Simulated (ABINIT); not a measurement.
Crystal: BiBrO.

```
Bi Br O
1.0
     3.91600    0.00000    0.00000
     0.00000    3.91600    0.00000
     0.00000    0.00000    8.07700
Bi Br O
2 2 2
Cartesian
  1.9580 0.0000 6.8331
  0.0000 1.9580 1.2439
  1.9580 0.0000 2.8027
  0.0000 1.9580 5.2743
  1.9580 1.9580 0.0000
  0.0000 0.0000 0.0000
```

Base run:

* Program: ABINIT 10.8.3 (patched build)
* Functional: PBEsol
* Potentials or basis: JTH PAW PBE v2.0
* Cutoff: 626 eV
* k mesh: 6 × 6 × 3
* Occupations: fermi-dirac, width 0.05 eV
* Spin: no spin polarisation

Its results: band gap on the k mesh 2.15 eV, indirect (least direct gap 2.42 eV); pressure -0.1 GPa; largest force 0.168 eV/Å.

Q: The run is repeated on the same cell with these changes: functional from PBEsol to PBE; k mesh from 6 × 6 × 3 to 4 × 4 × 2. What comes out?

A: Band gap on the k mesh 2.29 eV, indirect (least direct gap 2.36 eV); pressure 3.7 GPa; largest force 0.404 eV/Å.

Several settings changed at once, so the effect can't be laid on one alone.

Caveats: spin-orbit coupling is left out, which as a rule narrows the gap of such compounds by several tenths of an eV; the PAW data sets were made with another functional, which shifts forces and pressure a little (some runs); an odd mesh through Γ misses points on the zone boundary, where band edges often lie (some runs).

Wall time of the runs with 6 atoms in the input: PBE single point, 94 s; PBEsol single point, 3.7 min. They ran on one thread of Arm Neoverse V1. Launch command: `abinit run.abi > log 2>&1`. Each time covers all that its run computed. The hosts were shared with other jobs.
